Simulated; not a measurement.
Crystal: TiSi.

```xyz
2
Lattice="3.7989 0.0000 0.0000 0.0000 1.8067 2.1395 0.0000 -1.8067 2.1395" Properties=species:S:1:pos:R:3 pbc="T T T"
Ti    0.0000    0.0000    0.1919
Si    1.8995    0.0000    2.3819
```

The cell comes from a database or a generator and needn't be the stable form of this composition.

```yaml
Program: an electronic-structure code
Task: single point
Functional: PBE
Potentials_or_basis: built-in PAW
Cutoff: "420 eV (not typed: the program's choice for these potentials)"
k_mesh: 7 × 10 × 10
Occupations: fermi-dirac, width 0.05 eV
Spin: no spin polarisation
```

On this cell: pressure -0.1 GPa; largest force 0.045 eV/Å; band gap on the k mesh none (metal or under the smearing width).

The same run follows on a disturbed copy (atoms moved at random, drawn with an rms of 0.05 Å):

```
Ti Si
1.0
     3.79895    0.00000    0.00000
     0.00000    1.80670    2.13948
     0.00000   -1.80670    2.13948
Ti Si
1 1
Direct
  0.00184 0.04529 0.05944
  0.50296 0.55585 0.56563
```

What changes?

The energy (extrapolated to zero smearing) moves by -0.1 meV/atom; pressure -0.1 GPa; largest force 0.069 eV/Å; band gap on the k mesh none (metal or under the smearing width).

Forces in eV/Å, atoms in the order of the input:
```
Ti   0.036  0.050  0.031
Si  -0.036 -0.050 -0.031
```

Stress tensor (GPa, compression positive):
```
 0.53  0.01  0.01
 0.01  0.23  0.00
 0.01  0.00 -1.19
```

Timing: of two timed runs behind this (PBE single point; inputs of 2 atoms), the shorter needed 2.2 s of wall time and the longer 4.6 s, on 2 threads of Arm Neoverse V2. Launch command: `dft run input.yaml --threads 2 --pin off --max-ram 5120MiB --backend cpu --events-out ev --progress --plain --runs-dir out`. The hosts were shared, so the times are rough. The program was a development build.
